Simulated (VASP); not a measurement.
# NbC: energy along a vibration (SMASS = -2)

NbC, I4mm (no. 107), 2 atoms in the cell. LDA, energy along a line of displacements; PAW potentials Nb_pv, C (LDA set).

Space group without the displacement: Fm-3m (no. 225); Mode: optical mode at Gamma along x; Step along the mode (Å): 0.01.

## Input

INCAR:
```
SYSTEM = NbC
GGA = CA ; PREC = Accurate
ENCUT = 600 ; EDIFF = 1E-7
ALGO = Normal ; LREAL = .FALSE.
LASPH = .TRUE. ; ISMEAR = 1
SIGMA = 0.1 ; ISYM = 0
LWAVE = .FALSE. ; LCHARG = .FALSE.
IBRION = 0 ; SMASS = -2
POTIM = 1 ; NSW = 9
NELMIN = 4 ; IWAVPR = 11
KPAR = 2
```

KPOINTS:
```
Automatic mesh
0
Gamma
  12 12 12
  0 0 0
```

POSCAR:
```
NbC
1.0
    0.0000000000      2.2345500000      2.2345500000
    2.2345500000      0.0000000000      2.2345500000
    2.2345500000      2.2345500000      0.0000000000
Nb C
1 1
Direct
    0.0010246409     -0.0010246409     -0.0010246409
    0.4920742930      0.5079257070      0.5079257070

    0.0011448057   0.0000000000   0.0000000000
   -0.0088551943   0.0000000000   0.0000000000
```

Commands:
```
cat potpaw_LDA.64/Nb_pv/POTCAR potpaw_LDA.64/C/POTCAR > POTCAR
mpirun -np 2 vasp_std > vasp.out
```

## Result

- Harmonic frequency (THz, negative if unstable): 15.91
- Force constant (eV/Å²): 11.01
- Cubic term (eV/Å³): 0.0
- Quartic term (eV/Å⁴): 34

Energy along the mode:

| Displacement (Å) | Energy (meV) |
|---|---|
| -0.040 | 8.894 |
| -0.030 | 4.982 |
| -0.020 | 2.202 |
| -0.010 | 0.547 |
| 0.000 | 0.000 |
| 0.010 | 0.547 |
| 0.020 | 2.202 |
| 0.030 | 4.982 |
| 0.040 | 8.894 |

OSZICAR:
```
N       E                     dE             d eps       ncg     rms          rms(c)
DAV:   1     0.109881582677E+03    0.10988E+03   -0.85143E+03 19248   0.153E+03
DAV:   2    -0.174730782008E+02   -0.12735E+03   -0.12202E+03 19458   0.443E+02
DAV:   3    -0.258006250195E+02   -0.83275E+01   -0.77839E+01 26950   0.830E+01
DAV:   4    -0.261547743273E+02   -0.35415E+00   -0.34905E+00 24959   0.157E+01
DAV:   5    -0.261658173908E+02   -0.11043E-01   -0.11026E-01 25654   0.239E+00    0.319E+01
DAV:   6    -0.225758077923E+02    0.35900E+01   -0.20737E+01 28817   0.455E+01    0.989E+00
DAV:   7    -0.223762553281E+02    0.19955E+00   -0.90444E-01 29367   0.939E+00    0.822E+00
DAV:   8    -0.223353995934E+02    0.40856E-01   -0.11565E-01 29203   0.429E+00    0.179E+00
DAV:   9    -0.223327704105E+02    0.26292E-02   -0.37077E-03 29797   0.856E-01    0.487E-01
DAV:  10    -0.223322824524E+02    0.48796E-03   -0.17173E-03 29662   0.572E-01    0.156E-01
DAV:  11    -0.223322655925E+02    0.16860E-04   -0.24824E-05 27573   0.567E-02    0.130E-02
DAV:  12    -0.223322661522E+02   -0.55977E-06   -0.65114E-07 25701   0.103E-02    0.164E-03
[... left out ...]
[... last step whole ...]
       N       E                     dE             d eps       ncg     rms          rms(c)
DAV:   1    -0.223321816006E+02    0.39959E-02   -0.18222E-01 19096   0.387E+00    0.647E-02
DAV:   2    -0.223323122740E+02   -0.13067E-03   -0.27246E-03 25096   0.600E-01    0.402E-02
DAV:   3    -0.223322643334E+02    0.47941E-04   -0.22627E-04 23875   0.134E-01    0.759E-03
DAV:   4    -0.223322663732E+02   -0.20397E-05   -0.29183E-05 22539   0.514E-02    0.627E-03
DAV:   5    -0.223322662031E+02    0.17007E-06   -0.67130E-07 23441   0.902E-03    0.390E-03
DAV:   6    -0.223322661084E+02    0.94668E-07   -0.22913E-07 18261   0.571E-03
      9 T=   426. E= -.22277149E+02 F= -.22332266E+02 E0= -.22331610E+02  EK= 0.55117E-01 SP= 0.00E+00 SK= 0.00E+00
```

VASP 6.6.1 took 983 s on 2 cores (AMD EPYC 7R43 (Zen 3)), a shared host.
